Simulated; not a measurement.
## Ag2HgI4, a database entry at a rescaled volume

```
CELL_PARAMETERS angstrom
6.36638 0.00000 0.00000
0.00000 6.36638 0.00000
0.00000 0.00000 6.36638
ATOMIC_POSITIONS crystal
Hg 0.00000 0.00000 0.00000
Ag 0.00000 0.50000 0.50000
Ag 0.50000 0.00000 0.50000
I 0.27000 0.27000 0.22500
I 0.27000 0.73000 0.77500
I 0.73000 0.73000 0.22500
I 0.73000 0.27000 0.77500
```

Single point with PBE, no spin polarisation. Cutoff 420 eV, PAW datasets, 4×4×4 Γ-centred k mesh, gaussian filling (width 0.2576 eV).

Question: Which orbitals make up the band edges?

Answer: Within 0.7 eV of the edges, the states project mainly on I p (74 %) and Ag d (23 %) below the gap and on I p (43 %) and Hg s (42 %) above it.

Question: Describe some of the short contacts.

Answer: Hg–I at 2.82 Å: least valence density 0.37 e/Å³ and ELF 0.31 there. Ag–I at 2.86 Å: least valence density 0.30 e/Å³ and ELF 0.25 there. Both are smooth PAW fields, read partly inside the augmentation spheres.

Question: What is the band gap?

Answer: The gap is 1.15 eV, direct at the points sampled.

Question: What does the stress say?

Answer: The pressure is 1.2 GPa (compression positive), so with the atoms held at these fractions the cell would first expand.

Question: What is the formation energy?

Answer: -0.28 eV an atom against the elements' usual phases (free molecules for gases, crystals otherwise, with no correction for O₂ or N₂), so it is bound against them; other compounds may still compete. Relaxing would lower it.

Question: How is the charge shared?

Answer: Bader charges in e: Ag +0.27, Hg +0.38, I -0.23. In the mean Hg gives up most and I takes most.

Question: Which atom feels the largest force, and which way?

Answer: The largest is on I4 (and as large on other atoms): 0.27 eV/Å, components (0.06, 0.06, 0.26). It makes 137° with the line to a nearest neighbour, Hg1 at 2.82 Å, pointing away from it.

Origin: a database entry at a rescaled volume. Caveats: no spin-orbit coupling, which can shift this gap by tenths of an eV; wide smearing.

Cost: the run behind this (7 atoms in its input) took 2.2 min of wall time on one thread (processor not recorded). The program was a development build.
